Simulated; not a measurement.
Crystal: Al2O3.

```xyz
5
Lattice="2.8843 0.0000 0.0000 -1.4422 2.4979 0.0000 0.0000 0.0000 9.3368" Properties=species:S:1:pos:R:3 pbc="T T T"
Al    0.0000    0.0000    7.9363
Al    0.0000    0.0000    1.4004
O     0.0000    1.6653    7.2610
O     1.4422    0.8326    0.0000
O     0.0000    1.6653    2.0757
```

Measurements of this composition are mostly on another form, of space group No. 167.

Base run:

| Quantity | Value |
| --- | --- |
| Program | unnamed code |
| Functional | r2SCAN |
| Potentials or basis | all-electron LAPW, scalar-relativistic |
| Cutoff | 406 eV |
| Density cutoff | 1623 eV |
| Basis error allowed | 0.002 eV/atom |
| k mesh | 11 × 11 × 3 |
| Occupations | fermi-dirac, width 0.05 eV |
| Spin | no spin polarisation |

Its results: band gap on the k mesh 5.65 eV, indirect (least direct gap 5.88 eV); pressure -4.5 GPa; largest force 0.377 eV/Å.

Task: The run is repeated on the same cell with these changes: functional from r2SCAN to LDA. What comes out?

Result: Band gap on the k mesh 4.78 eV, indirect (least direct gap 5.02 eV); pressure -6.8 GPa; largest force 0.491 eV/Å.

r2SCAN gives the wider gap, since meta-GGAs in the generalised Kohn-Sham scheme recover part of the derivative discontinuity.

Not every run made on this cell is shown here.

Wall times with 5 atoms in the input: LDA band structure, 28 s; r2SCAN band structure, 33 s. They ran on 4 threads of Intel Xeon at 2.5 GHz (Skylake/Cascade Lake). Launch command: `dft run input.yaml --threads 4 --pin off --max-ram 12288MiB --backend cpu --events-out ev --progress --plain --runs-dir out`. Each time covers all that its run computed. The hosts were shared, and the program was a development build.
